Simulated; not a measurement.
Input and command of a plane-wave DFT calculation:

```yaml
crystal:
  lattice:
    - [0.0, 3.352, 3.352]
    - [3.352, 0.0, 3.352]
    - [3.352, 3.352, 0.0]
  atoms:
    - { symbol: Ti, position: [0.5, 0.5, 0.5], spin: -0.35 }
    - { symbol: Ti, position: [0.75, 0.75, 0.75], spin: -0.35 }
    - { symbol: Co, position: [0.125, 0.125, 0.125], spin: 0.88 }
    - { symbol: Co, position: [0.625, 0.125, 0.125], spin: 0.88 }
    - { symbol: Co, position: [0.125, 0.125, 0.625], spin: 0.88 }
    - { symbol: Co, position: [0.125, 0.625, 0.125], spin: 0.88 }
basis:
  ecutwfc: 420
kpoints:
  mp_grid: { grid: [10, 10, 10] }
hamiltonian:
  xc: pbe
scf:
  occupations: { method: cold, width: 0.5 }
output:
  forces: true
  stress: true
  eigenvalues: true
  populations: true
magnetization:
  spin_polarized: true
```

```bash
dft run input.yaml --threads 1 --pin off --max-ram 2560MiB --backend cpu --events-out ev --progress --plain --runs-dir out
```

Processor: Intel(R) Xeon(R) Processor @ 2.50GHz (Skylake/Cascade Lake), 1 thread, on a host shared with other jobs.

Question: How long does it run, and how much memory does it take?

Answer: About 2.3 min on 1 thread of Intel(R) Xeon(R) Processor @ 2.50GHz (Skylake/Cascade Lake) (shared host), peak memory 0.65 GiB. It solves 59 bands at 47 k points (the mesh reduced by the symmetry that the task leaves, which can be less than the crystal's) with about 1459 plane waves, in 26 SCF iterations.
